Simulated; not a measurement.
Input and command of a calculation (plane waves; scalar-relativistic PAW potentials unless the input names others):

```yaml
crystal:
  lattice:
    - [0.0, 2.4193305304, 3.42093337]
    - [2.4193305304, 0.0, 3.42093337]
    - [2.4193305304, 2.4193305304, 0.0]
  atoms:
    - { symbol: Si, position: [0.5, 0.5, 0.5] }
    - { symbol: Si, position: [0.75, 0.75, 0.75] }
basis:
  ecutwfc: 500
kpoints:
  mp_grid: { grid: [12, 12, 12] }
hamiltonian:
  xc: r2scan
scf:
  occupations: { method: gaussian, width: 0.05 }
  convergence: { dr2_threshold: 1.0e-20 }
  max_iter: 60
output:
  forces: true
  eigenvalues: true
  stress: true
```

```bash
dft run input.yaml --threads 1 --pin off --max-ram 2560MiB --backend cpu --events-out ev --progress --plain --runs-dir out
```

Abridged log:
```
Pseudopotentials: kind: paw
Pseudopotential: Si, paw, valence charge 4, recommended cutoff 500 eV (meta_gga)
Functional definition: r2SCAN
Crystal: 2 atoms, lattice volume = 40.047 Å³
Basis set: ecut = 500 eV, 1017 PW (Γ), exchange–correlation on 128×128×100 points (64 copies of the dense FFT grid, shifted against one another)
Bands: 8, of which v1, the nominal top of the filled ones, is band 4 counted from 1 (3 counted from 0)
Symmetry: 16 space group operations
Space group: I41/amd (ITA 141), of the structure as read, at distance tolerance 3.4e-5 Å
k-points: 163 of 1728
Initial density: superposition of atomic densities (neutral atoms: chi_scale 0, normalization atom), corrected by the library's trained network
Initial wavefunctions: pseudopotential atomic-orbital guess
Functional: x = r2scan, c = r2scan; τ floored in thin density (d = 2e-4 eV/Å³)
SCF iter   1: F=—  HF=-1276.903253 eV  |F-HF|=—  |Δ(HF+E_count)|=         —  Δρ=4.83e-3  dr2=7.35e-3  dr2_τ=8.13e-3  ethr=1.77e-3  ⟨swp⟩=6.1  Hψ=11887  notcnv=0
SCF iter   2: F=—  HF=-1276.916557 eV  |F-HF|=—  |Δ(HF+E_count)|=   1.33e-2  Δρ=3.39e-3  dr2=3.78e-3  dr2_τ=1.11e-5  ethr=9.19e-5  ⟨swp⟩=2.9  Hψ=3883  notcnv=0  defer=12
SCF iter   3: F=—  HF=-1276.916793 eV  |F-HF|=—  |Δ(HF+E_count)|=   2.36e-4  Δρ=4.26e-4  dr2=4.85e-5  dr2_τ=1.46e-6  ethr=4.72e-5  ⟨swp⟩=1.9  Hψ=1695  notcnv=0  defer=12
SCF iter   4: F=—  HF=-1276.916846 eV  |F-HF|=—  |Δ(HF+E_count)|=   5.29e-5  Δρ=1.28e-4  dr2=8.90e-6  dr2_τ=7.94e-8  ethr=6.07e-7  ⟨swp⟩=2.2  Hψ=1905  notcnv=0  defer=12
SCF iter   5: F=—  HF=-1276.916850 eV  |F-HF|=—  |Δ(HF+E_count)|=   4.78e-6  Δρ=2.83e-5  dr2=5.15e-7  dr2_τ=3.35e-9  ethr=1.11e-7  ⟨swp⟩=2.0  Hψ=1938  notcnv=0  defer=12
SCF iter   6: F=—  HF=-1276.916851 eV  |F-HF|=—  |Δ(HF+E_count)|=   1.08e-6  Δρ=3.03e-6  dr2=5.64e-9  dr2_τ=3.01e-11  ethr=6.44e-9  ⟨swp⟩=2.4  Hψ=1951  notcnv=0  defer=12
SCF iter   7: F=—  HF=-1276.916851 eV  |F-HF|=—  |Δ(HF+E_count)|=   3.46e-9  Δρ=4.04e-7  dr2=5.88e-11  dr2_τ=3.58e-13  ethr=7.05e-11  ⟨swp⟩=2.3  Hψ=1896  notcnv=0  defer=12
SCF iter   8: F=—  HF=-1276.916851 eV  |F-HF|=—  |Δ(HF+E_count)|=  9.50e-11  Δρ=5.42e-8  dr2=8.16e-13  dr2_τ=6.38e-15  ethr=7.35e-13 (applied; sched 1.00e-12)  ⟨swp⟩=2.0  Hψ=1944  notcnv=0  defer=12
SCF iter   9: F=—  HF=-1276.916851 eV  |F-HF|=—  |Δ(HF+E_count)|=  1.82e-12  Δρ=6.78e-9  dr2=1.38e-14  dr2_τ=1.56e-16  ethr=1.02e-14 (applied; sched 1.00e-12)  ⟨swp⟩=2.0  Hψ=1944  notcnv=0  defer=12
SCF iter  10: F=—  HF=-1276.916851 eV  |F-HF|=—  |Δ(HF+E_count)|=    0.00e0  Δρ=9.57e-10  dr2=2.44e-16  dr2_τ=1.75e-18  ethr=1.72e-16 (applied; sched 1.00e-12)  ⟨swp⟩=2.1  Hψ=1919  notcnv=0  defer=12
SCF iter  11: F=—  HF=-1276.916851 eV  |F-HF|=—  |Δ(HF+E_count)|=  6.82e-13  Δρ=1.20e-10  dr2=3.03e-18  dr2_τ=4.61e-20  ethr=3.05e-18 (applied; sched 1.00e-12)  ⟨swp⟩=2.0  Hψ=1944  notcnv=0  defer=12
SCF iter  12: F=—  HF=-1276.916851 eV  |F-HF|=—  |Δ(HF+E_count)|=  6.82e-13  Δρ=1.36e-11  dr2=4.75e-20  dr2_τ=8.37e-22  ethr=9.19e-19 (applied; sched 1.00e-12)  ⟨swp⟩=1.0  Hψ=1292  notcnv=0  defer=12
SCF iter  13: F=-1276.916851 eV  HF=-1276.916851 eV  |F-HF|=4.55e-13  |Δ(HF+E_count)|=  9.09e-13  Δρ=1.56e-12  dr2=5.28e-22  dr2_τ=1.28e-23  ethr=1.00e-12  ⟨swp⟩=1.3  Hψ=2137  notcnv=0
SCF 1 converged in 13 iterations: F = -1276.916851 eV  dr2 = 5.28e-22
SCF converged after 13 iterations
Free energy (F): -1276.916851 eV
Harris-Foulkes:  -1276.916851 eV  (|F-HF|=4.55e-13)
Internal energy: -1276.914926 eV  (E = F + TS)
E sigma→0 (E₀):  -1276.915889 eV
Entropy (-TS):   -0.001925 eV (-0.963 meV/atom)
Fermi energy:    6.705907 eV
--- Forces (eV/Å), atoms counted from 1 ---
  atom   1  Si     0.00000000     0.00000000     0.00000000
  atom   2  Si     0.00000000     0.00000000     0.00000000
--- Stress (GPa, compression-positive) ---
        7.504885       0.000000       0.000000
        0.000000       7.504885       0.000000
        0.000000       0.000000     -23.194055
  P = ⅓ Tr σ = -2.7281 GPa (-27.281 kbar)
```

One setting here is needlessly strict: a threshold far tighter than needed (scf.convergence.dr2_threshold: not typed → 1e-20). It leaves the result as it was and can only cost iterations: the run converged in 13 SCF iterations (reference: 6) with an energy at zero smearing within 0.01 meV/atom of the reference's, pressure -2.73 GPa, largest force 0.000 eV/Å, no gap on the mesh. A reference run from the same start on usual settings converged with pressure -2.73 GPa, largest force 0.000 eV/Å, no gap on the mesh.

Time: 12 s on 1 thread of Intel(R) Xeon(R) Platinum 8488C (Sapphire Rapids), with other jobs on the host, peak memory 0.48 GiB.